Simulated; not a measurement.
# ZrTiN2: density of states with PBEsol

ZrTiN2:

```
Zr Ti N
1.0
     1.57391    0.90870    5.11815
    -1.57391    0.90870    5.11815
     0.00000   -1.81740    5.11815
Zr Ti N
1 1 2
Cartesian
  0.0000 0.0000 7.6772
  0.0000 0.0000 0.0000
  0.0000 0.0000 3.9357
  0.0000 0.0000 11.4187
```

The cell comes from a database or a generator and needn't be the stable form of this composition.

```json
{"Program": "unnamed code", "Task": "density of states", "Functional": "PBEsol", "Potentials or basis": "built-in PAW", "Cutoff": "420 eV (not typed: the program's choice for these potentials)", "k mesh": "8 × 8 × 8", "Occupations": "fermi-dirac, width 0.05 eV", "Spin": "no spin polarisation"}
```

| Quantity | Value |
| --- | --- |
| Pressure | -10.3 GPa |
| Largest force | 0.212 eV/Å |
| Band gap on the k mesh | none (metal or under the smearing width) |
| Density of states at the Fermi level | 1.59 states/eV per cell |

Forces on the atoms (eV/Å):
```
Zr   0.000  0.000  0.000
Ti   0.000  0.000  0.000
N    0.000  0.000 -0.212
N    0.000  0.000  0.212
```

Stress tensor (GPa, compression positive):
```
 -9.98   0.00   0.00
  0.00  -9.98   0.00
  0.00   0.00 -10.80
```

Levels at points of the mesh, in eV from the Fermi level:
```csv
k point,band 15,band 16,band 17,band 18,band 19,band 20
"(0.00, 0.00, 0.00)",-2.26,-2.18,-0.50,-0.50,-0.48,0.98
"(0.00, 0.00, -0.50)",-4.46,-4.30,-0.44,-0.34,1.63,1.82
"(0.00, -0.50, -0.50)",-3.22,-3.15,-3.04,1.53,1.74,2.33
"(-0.50, -0.50, -0.50)",-4.19,-4.19,0.35,0.35,0.53,0.77
```

States per cell in windows of 0.5 eV (zero at the Fermi level; states under -8 eV left out):
| from (eV) | total |
| --- | --- |
| -8.0 | 0.01 |
| -7.5 | 0.28 |
| -7.0 | 0.81 |
| -6.5 | 1.18 |
| -6.0 | 0.98 |
| -5.5 | 2.16 |
| -5.0 | 2.74 |
| -4.5 | 1.91 |
| -4.0 | 1.21 |
| -3.5 | 0.58 |
| -3.0 | 0.15 |
| -2.5 | 0.13 |
| -2.0 | 0.22 |
| -1.5 | 0.35 |
| -1.0 | 0.49 |
| -0.5 | 0.65 |
| 0.0 | 0.90 |
| 0.5 | 1.06 |
| 1.0 | 1.58 |
| 1.5 | 2.27 |
| 2.0 | 1.64 |
| 2.5 | 1.72 |
| 3.0 | 1.90 |
| 3.5 | 1.96 |
| 4.0 | 1.16 |
| 4.5 | 0.34 |
| 5.0 | 0.71 |
| 5.5 | 1.52 |
| 6.0 | 1.03 |
| 6.5 | 0.86 |
| 7.0 | 0.42 |
| 7.5 | 0.38 |

Run time: 2.4 s on 2 threads of Intel(R) Xeon(R) 6975P-C (Granite Rapids), with other jobs on the host, peak memory 0.47 GiB.

Caveat: the pressure holds a Pulay correction of +0.4 GPa for the finite cutoff; the PAW data sets come from PBE, with cores solved anew for the run's functional, which leaves a small shift of forces and pressure.
